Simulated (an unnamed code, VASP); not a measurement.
## Al36N35F (F_N): VASP beside the unnamed code

Wanted: the spread between two codes on one cell, functional and k mesh. The cell is taken from a series of runs on this material, whose earlier steps may have relaxed, scaled, displaced or heated it; both programs get it as it stands.

Calculated with the unnamed code; plane waves, with VASP 6.6.1 beside it; r2SCAN.

**1. The structure**

The cell holds 72 atoms: 36 Al, 35 N and 1 F. Cell: a = 9.320 Å, b = 9.320 Å, c = 9.956 Å, α = 90.0°, β = 90.0°, γ = 120.0°. It derives from AlN (AlN (P6_3mc)). Nearest the centre at fractional (0.556, 0.444, 0.440): F72 at 1.06 Å, Al30 at 1.80 Å, Al18 at 1.81 Å, Al14 at 1.85 Å, Al17 at 2.35 Å, Al19 at 3.01 Å, N37 at 3.06 Å, N41 at 3.06 Å. The cell carries charge −1.

Structure file:

```xyz
72
Lattice="9.3196 0.0000 0.0000 -4.6598 8.0710 0.0000 0.0000 0.0000 9.9565" Properties=species:S:1:pos:R:3 pbc="T T T"
Al    1.5878    0.9003    2.5209
Al    0.0316    1.8098    4.9789
Al    1.5390    0.8750    7.4757
Al    0.0057    1.7961    0.0242
Al    0.0211    3.6143    2.5232
Al   -1.5458    4.4917    4.9855
Al   -0.0145    3.5787    7.4643
Al   -1.5466    4.4820    0.0262
Al   -1.5497    6.2789    2.5059
Al   -3.0900    7.1830    4.9844
Al   -1.5466    6.2764    7.4680
Al   -3.1015    7.1764    0.0253
Al    4.6662    0.8916    2.4741
Al    3.2115    1.8756    5.0660
Al    4.6891    0.8784    7.4745
Al    3.1159    1.7399    9.8533
Al    3.0476    3.5554    2.0349
Al    1.7172    4.5381    5.0436
Al    3.1318    3.5864    7.3957
Al    1.5146    4.5143    9.8507
Al    1.5512    6.2887    2.4682
Al    0.0013    7.1742    4.9626
Al    1.5627    6.2948    7.4642
Al    0.0062    7.1742    0.0014
Al    7.7830    0.9043    2.5240
Al    6.1937    1.8241    4.9768
Al    7.7752    0.8985    7.4637
Al    6.2316    1.7904    0.0192
Al    6.1984    3.5931    2.5244
Al    4.5141    4.4317    5.1167
Al    6.2431    3.5831    7.4938
Al    4.6854    4.4960    9.9006
Al    4.6625    6.2676    2.5186
Al    3.1276    7.1238    4.9751
Al    4.6747    6.2983    7.4944
Al    3.1144    7.1878    0.0135
N     1.6141    0.9134    4.4307
N     0.0271    1.8070    1.9271
N     1.5253    0.8793    9.3643
N     0.0080    1.7891    6.8808
N     0.0422    3.6321    4.4323
N    -1.5557    4.4829    1.9197
N    -0.0277    3.5736    9.3569
N    -1.5464    4.4857    6.8852
N    -1.5466    6.2833    4.3949
N    -3.1012    7.1700    1.9141
N    -1.5510    6.2775    9.3725
N    -3.0960    7.1676    6.8858
N     4.6703    0.8789    4.3615
N     3.1321    1.7171    1.7717
N     4.7007    0.8819    9.3543
N     3.1093    1.7353    6.9878
N     1.4992    4.5432    1.7658
N     3.1021    3.5836    9.3968
N     1.5287    4.4912    6.9656
N     1.5344    6.3069    4.3498
N    -0.0020    7.1725    1.8849
N     1.5604    6.3172    9.3461
N     0.0108    7.1688    6.8644
N     7.7771    0.9017    4.4123
N     6.2294    1.7950    1.9121
N     7.7773    0.9039    9.3735
N     6.2263    1.7940    6.8835
N     6.2040    3.6212    4.4036
N     4.6492    4.4758    1.8727
N     6.2363    3.5771    9.3911
N     4.7235    4.5139    7.0287
N     4.7042    6.2824    4.3908
N     3.1190    7.1833    1.9051
N     4.6637    6.3017    9.3907
N     3.1211    7.1777    6.8847
F     2.4311    3.2105    3.6544
```

**2. The unnamed code: single point, r2SCAN**

The unnamed code runs on its PAW soft_1 files.

A single point takes one fixed geometry, so differences don't come from the geometry; what else differs is listed under the comparison.

Input file input.yaml:

```yaml
crystal:
  checkpoint: "../qm1_M1.relax.run"
  host: checkpoint
total_charge: -1
basis:
  ecutwfc: 500
  xc_grid: 2
hamiltonian:
  xc: r2scan
  pseudopotentials: { kind: paw, paw: { folder: soft_1 } }
kpoints:
  mp_grid: { grid: [2, 2, 2], shift: [0.5, 0.5, 0.5] }
magnetization:
  spin_polarized: true
  initial_magnetization: 1
  spin_locking: { lock_magnetization: hard }
scf:
  occupations: { method: fermi_dirac, width: 0.01 }
  max_iter: 80
output:
  forces: true
  eigenvalues: true
  charged_corrections:
    epsilon: [4.49, 4.49, 4.72]
    static_epsilon: [8.15, 8.15, 9.65]
    defect_position: [0.555556, 0.444444, 0.440398]
  eigenstates: { localisation: true }
  populations: true
  efg: {}
  band_densities: [{ bands: [v1, v1] }, { bands: [c1, c1] }]
  write_density: true
  write_potential: true
  volumetric_format: npy
checkpoint:
  read: "../qm1_M1.relax.run"
  write: "../qm1_M1.point.run"
  compress: false
  write_wavefunctions: false
  write_every: 100000
```

On the command line:

```console
$ dft run input.yaml --threads 4 --pin off --max-ram 7536MiB --backend cpu --events-out ev --progress --plain --runs-dir out
```

Numbers of over 12 decimals in the logs are rounded to 6 here.

The program printed:

```text
Warning: This run holds its total moment fixed (magnetization.spin_locking.lock_magnetization: hard) and mixes its density by anderson or broyden (scf.mixing.algorithm, typed or taken by auto). Slabs with a fixed moment have converged under broyden above another state at the same moment, at the default mixing steps and at smaller ones, and under scf.lower_state_search: standard, light or off a state that such a mixer [...]
crystal.checkpoint: the structure is that of <dir>, a `relax` run, at its step 17: its result, under r2scan at a charge of -1 e; 72 atoms read, 0 with a starting moment; crystal.structure_sha256 for this input is
Engine: dft, aarch64-unknown-linux-gnu
Pseudopotentials: kind: paw
Pseudopotential: Al, paw, valence charge 3, recommended cutoff 500 eV (meta_gga), soft_1/Al.paw
Pseudopotential: N, paw, valence charge 5, recommended cutoff 500 eV (meta_gga), soft_1/N.paw
Pseudopotential: F, paw, valence charge 7, recommended cutoff 500 eV (meta_gga), soft_1/F.paw
Functional definition: r2SCAN
  parameter k0 = 0.174
  parameter k1 = 0.065
  parameter a1 = 4.9479
  exchange = r2scan_x(k0 = k0, k1 = k1, a1 = a1)
  correlation = r2scan_c
Crystal: 72 atoms, lattice volume = 748.907 Å³
Basis set: ecut = 500 eV, 18913 PW (Γ), exchange–correlation on 144×144×150 points (8 copies of the dense FFT grid, shifted against one another)
Bands: 218, of which v1, the nominal top of the filled ones, is band 146 counted from 1 (145 counted from 0)
Symmetry: 1 space group operations
Space group: P1 (ITA 1), of the structure as read, at distance tolerance 9.1e-5 Å
Magnetic group: BNS 1.1 (UNI 1), of the structure as read, at distance tolerance 9.1e-5 Å
k-points: 4 of 8 (time reversal used)
Non-local potential: Al, projectors of the file, l = 0: 2, l = 1: 2, l = 2: 1
Non-local potential: N, projectors of the file, l = 0: 2, l = 1: 2, l = 2: 1
Non-local potential: F, projectors of the file, l = 0: 2, l = 1: 2, l = 2: 1
PAW form: soft (Blöchl's): semilocal exchange-correlation on the pseudo side does not see the compensation charge
PAW frozen core: Al, regenerated for the run's functional (the file was generated under x = pbe(κ = 0.804, μ = 0.219515), c = pbe(β = 0.066725))
PAW frozen core: N, regenerated for the run's functional (the file was generated under x = pbe(κ = 0.804, μ = 0.219515), c = pbe(β = 0.066725))
PAW frozen core: F, regenerated for the run's functional (the file was generated under x = pbe(κ = 0.804, μ = 0.219515), c = pbe(β = 0.066725))
PAW one-centre angular grid: Al, 302 points (default); XC on 160 Gauss nodes
PAW one-centre angular grid: N, 302 points (default); XC on 160 Gauss nodes
PAW one-centre angular grid: F, 302 points (default); XC on 160 Gauss nodes
Initial density: read from a saved state, or passed on in memory by an earlier SCF of this step, an earlier step, the calling program or the single point that the run made first
Stability of the state it starts from, as read at its close in the collinear treatment: not read, because the mixer in use, unlike msr1, does not test its closes by its own steps (another_mixer); its run was given moments
Starting moments: Σ|m| = 1 μB on 72 of 72 sites; this step starts from the density that it was given
Initial wavefunctions: pseudopotential atomic-orbital guess — the wavefunctions supplied were not used: k-point sampling differs
Functional: x = r2scan, c = r2scan; τ floored in thin density (d = 2e-4 eV/Å³)
iter 1 solved again at ethr=5.01e-6 eV; its pass at ethr=3.10e-3 eV (dr2=1.46e-2 eV) is discarded
SCF iter   1: F=—  HF=-33833.978820 eV  |F-HF|=—  |Δ(HF+E_count)|=         —  Δρ=7.69e-4 (↑7.69e-4 ↓7.62e-4)  dr2=1.26e-2  dr2_τ=2.19e-4  dr2_m=1.92e-4  M=1.000 μB ∫|m|=1.206 μB  β_m=1.20  ethr=5.01e-6  ⟨swp⟩=9.9  Hψ=12756  notcnv=0  defer=14
preconditioner: auto → Resta (q_TF=auto, 2.331 Å⁻¹)  ε∞=3.7  [insulator: Δε(μ)=1.213 eV  Ē_g=14.140 eV  σ=0.010 eV  W_gap=1.00  n_scr=156 (ndim 8)  ℏωp=23.1 eV  f_vac=0.000  D(μ)=0.00/eV (n_scr^D=0)  ε∞_Penn≈3.7]
spin=Collinear: Resta preconditioning applied to the charge; magnetization (m = ρ↑ − ρ↓) channel mixes plain (no charge-response kernel on spin).
SCF iter   2: F=—  HF=-33833.978728 eV  |F-HF|=—  |Δ(HF+E_count)|=   9.27e-5  Δρ=4.96e-4 (↑4.96e-4 ↓4.88e-4)  dr2=4.64e-3  dr2_τ=3.44e-5  dr2_m=1.64e-5  M=1.000 μB ∫|m|=1.207 μB  β_m=1.20  ethr=4.34e-6  ⟨swp⟩=2.8  Hψ=2822  notcnv=0  defer=283  κ⁻¹=1.0e0(r=1)
[...]
k-point 2 ↑: bands = [... 142 lower, 6.6584, 6.7204, 8.5776, 11.0015, 12.3184, 12.5551, 12.7320, 13.0206, ... 68 higher]
  k-point 3 ↓: bands = [... 142 lower, 6.6756, 6.7326, 9.0054, 12.2021, 12.3936, 12.6661, 12.9525, 13.0621, ... 68 higher]
--- Löwdin populations: 72 sites ---
  site symbol       q [e]    m [muB]
     0     Al      1.8702     0.0009
     1     Al      1.8917     0.0014
     2      N      6.0586    -0.0009
     3      N      6.0673     0.0000
     4     Al      1.8698     0.0069
     5     Al      1.8685     0.0018
     6      N      6.0834     0.0022
     7      N      6.0783    -0.0000
     8     Al      1.8723     0.0006
     9     Al      1.8821     0.0062
    10      N      6.0557    -0.0005
    11      N      6.0717     0.0015
    12     Al      1.8696     0.0057
    13     Al      1.8707     0.0010
    14      N      6.0821     0.0016
    15      N      6.0805    -0.0001
    16     Al      1.8715    -0.0002
    17     Al      1.8797     0.0083
    18      N      6.0813     0.0016
    19      N      6.0732     0.0020
    20     Al      1.8669     0.0009
    21     Al      1.8700     0.0011
    22      N      6.0698     0.0005
    23      N      6.0803     0.0001
[...]
64     Al      1.8724     0.0003
    65     Al      1.8969     0.0222
    66      N      6.0698     0.0531
    67      N      6.0744     0.0001
    68     Al      1.8672     0.0033
    69     Al      1.8674     0.0003
    70      N      6.0816     0.0003
    71      N      6.0713     0.0053
  spilling = 0.008692 (of n_electrons = 291.000000)
--- Band densities, each state counted as filled ---
  window                                       electrons  max residual (eV)  cut levels
  bands: [v1, v1]                    1.000000 + 1.000000             2.5e-4           0
  bands: [c1, c1]                    1.000000 + 1.000000             2.8e-4           0
```

It took 3.6 min on 4 threads of Arm Neoverse V1, shared host; peak memory 4.6 GiB.

**3. VASP: single point, r2SCAN**

The same cell, functional, mesh and smearing now go to VASP, with its own data sets.

Lines of VASP's logs that name or quote its potential files are left out.

Input file INCAR:

```
SYSTEM = Al36N35F
PREC = Accurate
ENCUT = 580
EDIFF = 1E-06
NELM = 200
ISMEAR = -1
SIGMA = 0.01
LREAL = Auto
ALGO = Normal
METAGGA = R2SCAN
LASPH = .TRUE.
NELECT = 291
NBANDS = 200
ISPIN = 2
MAGMOM = 0 -0 0 0 0 0 0 0 -0 0 0 0 0 0.03 -0 0 -0 0.03 -0 0 0 0 -0 0 0 0 0 0 0 0.02 0 -0 0 0 0 0 -0 0 0 0 -0 0 0 -0 0 0 0 0 0.04 -0 0 0.02 -0 -0 0.01 0.04 0 -0 -0 -0 -0 0 0 0.02 -0 0 0.01 0.04 -0 0 0 0.01
LORBIT = 11
LWAVE = .FALSE.
LCHARG = .FALSE.
ISIF = 2
ISYM = 0
NUPDOWN = 1
GGA_COMPAT = .FALSE.
LMIXTAU = .TRUE.
KPAR = 4
```

Input file POSCAR:

```
Al36N35F
1.0
    9.3195655359      0.0000000860      0.0000000000
   -4.6597828424      8.0709804634      0.0000000000
    0.0000000000      0.0000000000      9.9564777190
Al N F
36 35 1
Direct
    0.2261429345      0.1115477875      0.2531882393
    0.1155096415      0.2242329768      0.5000706165
    0.2193474392      0.1084122729      0.7508328701
    0.1118839246      0.2225407272      0.0024340180
    0.2261704890      0.4478107633      0.2534190714
    0.1123911637      0.5565218242      0.5007259180
    0.2201451848      0.4434003768      0.7496978387
    0.1117105276      0.5553202652      0.0026284555
    0.2226974123      0.7779588865      0.2516882584
    0.1134291391      0.8899782688      0.5006195632
    0.2228759642      0.7776553103      0.7500617137
    0.1117853894      0.8891589056      0.0025408815
    0.5559170884      0.1104640929      0.2484918374
    0.4607934451      0.2323875109      0.5088111232
    0.5575621517      0.1088307684      0.7507149547
    0.4421251034      0.2155693878      0.9896340717
    0.5472659667      0.4405185503      0.2043785931
    0.4654005308      0.5622791856      0.5065613674
    0.5582219430      0.4443593296      0.7428016907
    0.4421816879      0.5593278120      0.9893741355
    0.5560332851      0.7791796779      0.2478972201
    0.4445821073      0.8888852516      0.4984292497
    0.5576481782      0.7799285359      0.7496834895
    0.4451042712      0.8888845836      0.0001410363
    0.8911445010      0.1120489549      0.2535060299
    0.7775960833      0.2260098038      0.4998573392
    0.8899440619      0.1113215266      0.7496283810
    0.7795700538      0.2218306712      0.0019288777
    0.8876921238      0.4451834176      0.2535398732
    0.7589176104      0.5490921755      0.5139076444
    0.8918652229      0.4439527080      0.7526560383
    0.7812763025      0.5570530956      0.9943878026
    0.8885679348      0.7765545910      0.2529657570
    0.7769218151      0.8826440558      0.4996866269
    0.8917745751      0.7803580931      0.7527176607
    0.7794615806      0.8905684500      0.0013526332
    0.2297831570      0.1131667101      0.4450082704
    0.1148519496      0.2238832374      0.1935561827
    0.2181427816      0.1089423140      0.9405234609
    0.1116962271      0.2216715775      0.6910892540
    0.2295400014      0.4500174954      0.4451630573
    0.1107875471      0.5554324656      0.1928051632
    0.2184075947      0.4427665726      0.9397760856
    0.1119572879      0.5557775469      0.6915286622
    0.2233075613      0.7785104373      0.4414126490
    0.1114205270      0.8883652550      0.1922419968
    0.2224703613      0.7777869673      0.9413499681
    0.1118342567      0.8880686406      0.6915913274
    0.5555787384      0.1088902320      0.4380588186
    0.4424532851      0.2127548455      0.1779409757
    0.5590247472      0.1092724019      0.9395149172
    0.4411365827      0.2150096733      0.7018313077
    0.4423167912      0.5629064743      0.1773515557
    0.5548619129      0.4440079940      0.9437910793
    0.4422589045      0.5564575991      0.6996015891
    0.5553575377      0.7814317373      0.4368816139
    0.4441242349      0.8886796337      0.1893177964
    0.5587838663      0.7826996872      0.9386966465
    0.4452693208      0.8882174476      0.6894433151
    0.8903484603      0.1117221753      0.4431564938
    0.7796282839      0.2224057951      0.1920409329
    0.8905051726      0.1119918909      0.9414447054
    0.7792286382      0.2222804175      0.6913549231
    0.8900322184      0.4486699049      0.4422836606
    0.7761449627      0.5545594450      0.1880906987
    0.8907614318      0.4431990474      0.9432145895
    0.7864813201      0.5592787960      0.7059392138
    0.8939657556      0.7783980551      0.4409974718
    0.7796832513      0.8900167307      0.1913451945
    0.8908076195      0.7807812870      0.9431706257
    0.7795583851      0.8893186425      0.6914812058
    0.4597539236      0.3977872656      0.3670388092
```

Input file KPOINTS:

```
Points of the shifted mesh
8
Reciprocal
 0.2500000000  0.2500000000  0.2500000000 1
 0.2500000000  0.2500000000  0.7500000000 1
 0.2500000000  0.7500000000  0.2500000000 1
 0.2500000000  0.7500000000  0.7500000000 1
 0.7500000000  0.2500000000  0.2500000000 1
 0.7500000000  0.2500000000  0.7500000000 1
 0.7500000000  0.7500000000  0.2500000000 1
 0.7500000000  0.7500000000  0.7500000000 1
```

PAW data sets: Al, N and F (PBE family, release 64).

On the command line:

```console
$ mpirun -np 8 vasp_std
```

The program printed:

```text
[banner, memory and clock lines left out]
running    8 mpi-ranks, on    1 nodes
[...]
|                                                                             |
|           W    W    AA    RRRRR   N    N  II  N    N   GGGG   !!!           |
|           W    W   A  A   R    R  NN   N  II  NN   N  G    G  !!!           |
|           W    W  A    A  R    R  N N  N  II  N N  N  G       !!!           |
|           W WW W  AAAAAA  RRRRR   N  N N  II  N  N N  G  GGG   !            |
|           WW  WW  A    A  R   R   N   NN  II  N   NN  G    G                |
|           W    W  A    A  R    R  N    N  II  N    N   GGGG   !!!           |
|                                                                             |
|     For optimal performance we recommend to set                             |
|       NCORE = 2 up to number-of-cores-per-socket                            |
|     NCORE specifies how many cores store one orbital (NPAR=cpu/NCORE).      |
|     This setting can greatly improve the performance of VASP for DFT.       |
[...]
DAV:   5    -0.830448103669E+03   -0.42963E-01   -0.42918E-01  7912   0.152E+00BRMIX: very serious problems
 the old and the new charge density differ
 old charge density:   290.00000 new  291.00000
BRMIX: very serious problems
 the old and the new charge density differ
 old charge density:   290.00000 new  291.00000
BRMIX: very serious problems
 the old and the new charge density differ
 old charge density:   290.00000 new  291.00000
BRMIX: very serious problems
 the old and the new charge density differ
 old charge density:   290.00000 new  291.00000
    0.534E+01
DAV:   6    -0.700413610280E+03    0.13003E+03   -0.30050E+02  7464   0.333E+01    0.236E+01
DAV:   7    -0.674101638122E+03    0.26312E+02   -0.15593E+01  7312   0.104E+01    0.135E+01
DAV:   8    -0.701172444420E+03   -0.27071E+02   -0.98604E+00  6736   0.975E+00    0.776E+00
DAV:   9    -0.665869588306E+03    0.35303E+02   -0.91430E+00  6648   0.827E+00    0.241E+00
[...]
DAV:  22    -0.673515502673E+03   -0.78679E-05   -0.15670E-06  4800   0.413E-03    0.125E-02
DAV:  23    -0.673515506988E+03   -0.43155E-05   -0.25653E-06  4744   0.565E-03    0.621E-03
DAV:  24    -0.673515507359E+03   -0.37036E-06   -0.55966E-07  3944   0.214E-03
   1 F= -.67351551E+03 E0= -.67351551E+03  d E =-.523036E-12  mag=     1.0000
```

OUTCAR, selected parts (step 3):

```text
  FREE ENERGIE OF THE ION-ELECTRON SYSTEM (eV)
  ---------------------------------------------------
  free  energy   TOTEN  =      -673.5155073588 eV

  energy  without entropy=     -673.5155073588  energy(sigma->0) =     -673.51550736

 magnetization (x)
# of ion       s       p       d       tot
------------------------------------------
    1        0.000   0.000   0.000   0.000
    2       -0.000   0.000   0.000  -0.000
    3        0.001   0.002   0.000   0.003
    4        0.000   0.001   0.000   0.001
    5        0.000   0.000   0.000   0.000
    6        0.001   0.002   0.000   0.003
    7        0.001   0.001   0.000   0.003
    8        0.000   0.000   0.000   0.000
    9       -0.000  -0.000   0.000  -0.000
   10        0.002   0.003   0.000   0.005
   11        0.000   0.000   0.000   0.000
   12        0.000   0.000   0.000   0.001
   13       -0.000   0.000   0.000  -0.000
[...]
--------------------------------------------------
tot          0.110   0.259   0.000   0.368
```

The cell is charged against a uniform background.

The run ends at a pressure of 3.65 GPa, with forces up to 0.11 eV/Å.

**4. Side by side**

Known differences besides the potentials themselves: VASP starts from the moments at which the unnamed code ended; VASP keeps PBE cores, the unnamed code makes them for the functional; the cutoff is 500 eV in the unnamed code and 580 eV in VASP (PREC = Accurate, projectors in real space); site moments are counted in spheres of each program's own size. Total energies have different zeros and are not compared.

The two programs side by side:

```csv
quantity,unnamed code,VASP,difference
"total moment, fixed by the input (μB)",1.00,1.00,0.00
moment on Al14 (μB),0.03,0.06,-0.03
moment on Al18 (μB),0.03,0.05,-0.02
```

Forces on 9 of the 72 atoms, those with the largest forces and the largest differences (eV/Å; atoms numbered as in POSCAR):

```csv
atom,"unnamed code x, y, z","VASP x, y, z"
Al14,"0.085, 0.014, -0.005","0.073, 0.016, -0.011"
Al17,"0.034, -0.013, -0.044","0.041, -0.013, -0.064"
Al18,"-0.099, 0.024, -0.019","-0.101, 0.013, -0.026"
Al19,"0.018, -0.010, 0.008","0.018, -0.011, 0.026"
Al26,"-0.073, 0.051, -0.009","-0.072, 0.047, -0.010"
Al30,"0.062, -0.088, -0.004","0.071, -0.081, 0.001"
N52,"-0.050, 0.060, -0.018","-0.048, 0.064, -0.018"
N67,"-0.071, 0.028, -0.006","-0.077, 0.025, -0.011"
F72,"0.012, -0.010, 0.016","0.007, -0.011, 0.047"
```

The forces differ by 4.8 meV/Å r.m.s., which is 15.7 % of the r.m.s. force of 0.031 eV/Å (both taken over all components). The cell carries a charge of -1 e against a uniform background, so its pressure also hangs on how the neutralising background is counted, and in a defect's cell a gap may be the spacing between its levels.

**5. Outcome**

```yaml
r_m_s_force_difference_single_point_r2scan: 4.8 meV/Å
```

**Reading.** The r.m.s. force difference is 4.8 meV/Å (single point, r2SCAN), within the 12 meV/Å picked in this series as the mark of a large difference. Such differences can come from data sets, numerical settings and the points named under the comparisons, not from the functional's error against experiment.

[Lines on the potential files, build, host, timing and source positions are cut from VASP's logs without a mark.]

[Logs are printed without paths, hosts, clocks, repeated set-up lines and the standing remarks that a program may print on its own settings, such as how far it seeks lower states.]

[Hosts, paths, dates, database ids (printed as entryN), source tags and the programs' standing remarks are cut or masked in the printed files.]

[VASP runs that did not converge can be left out without a line of their own.]
